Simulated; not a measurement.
# Cs4Ca3PrF12 with scf.mixing.preconditioner, scf.algorithm, scf.eigensolver.kind, basis.precision changed

Level of theory: PBE+U (Pr 6 eV), collinear spin, scalar-relativistic; plane waves to 420 eV (PAW set soft_2), k-mesh 2×2×2 shifted by half a step. These are the settings of the reference run.

Cell:

```
cell
1.0
    -4.5790    4.5790    4.5790
     4.5790   -4.5790    4.5790
     4.5790    4.5790   -4.5790
Cs Pr Ca F
4 1 3 12
Direct
  0.0004 0.0004 0.0009
  0.5003 0.5003 0.0007
  0.5003 0.0005 0.5007
  0.0002 0.5003 0.5007
  0.5003 0.5005 0.5008
  0.0003 0.0004 0.5008
  0.0003 0.5004 0.0008
  0.5003 0.0004 0.0007
  0.5003 0.2633 0.2638
  0.0004 0.7504 0.2508
  0.0002 0.2503 0.7508
  0.5004 0.7376 0.7378
  0.7374 0.5006 0.7379
  0.2502 0.0003 0.7508
  0.2633 0.5004 0.2637
  0.7503 0.0003 0.2507
  0.2633 0.2635 0.5009
  0.7373 0.7375 0.5007
  0.7503 0.2504 0.0008
  0.2504 0.7503 0.0007
```

The cell has the charge +2 over a uniform background. The reference run of this cell is solved again as a single point with these keys changed:

| key | reference run | changed run |
| --- | --- | --- |
| scf.mixing.preconditioner | not typed | kerker_dos |
| scf.algorithm | not typed | direct_min |
| scf.eigensolver.kind | not typed | davidson |
| basis.precision | not typed | f64 |

How far do the results move?



```
                                    quantity  reference run  changed run
energy, changed less reference (meV an atom)              0          0.0
                        gap on the mesh (eV)           1.14         1.14
                     moment of the cell (μB)           1.00         1.00
```

The results hardly move, so these settings together matter little here, or the typed value is the one that the program takes anyway. It took 13 iterations.

Caveats: the reference run: open f or d shells may hold a state above the lowest; a known weakness of the program can leave open 4f or 5f shells on a higher state; a single point, atoms not relaxed again; semilocal functionals make gaps too small and can close them.

Run times: 5 of the runs behind this took 1.6 to 13 s of wall time each (median 3 s), on 8 threads of Arm Neoverse V1. For example: PBE single point (20 atoms), 1.7 s; PBE cell relaxation (5 atoms), 3 s; PBE phonon run, 12 s; PBE+U relaxation (20 atoms), 13 s. Launch command: `dft run input.yaml --threads 8 --pin off --max-ram 14336MiB --backend cpu --events-out ev --progress --plain --runs-dir out`. Each time covers all that its run computed. The hosts were shared, and the program was a development build.
